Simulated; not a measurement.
A crystal relaxed with r2SCAN has space group Pm-3m (No. 221) and a = 4.536 Å.

```
atom  site       x       y       z
  Xx    3c  0.0000  0.5000  0.5000
  Br    1a  0.0000  0.0000  0.0000
   O    1b  0.5000  0.5000  0.5000
```

The r2SCAN gap is direct at Γ: 2.61 eV. With HSE06 the gap is 3.38 eV and direct, at Γ. Meshes: r2SCAN 6×6×6, HSE06 4×4×4. r2SCAN's ε∞ is 2.9 in all directions.

Problem. Which element is Xx?
A. Na
B. K
C. Cs
D. Rb

Solution. A. Xx is Na: Na₃OBr (Pm-3m) from a database of computed structures. Na has 2 O at 2.27 Å and 4 Br at 3.21 Å; Br has 12 Na at 3.21 Å; O has 6 Na at 2.27 Å.

Calculated for a static, non-magnetic cell.

Spin-orbit coupling is left out.

The meshes of the hybrids are coarse, so their gaps aren't converged to the digits shown.

Time and hardware: 8 timed runs behind this (inputs of 5 atoms) took 1.7 to 42 s of wall time each (median 7.3 s), on 4 threads of Arm Neoverse V1. The hosts were shared, and the program was a development build.
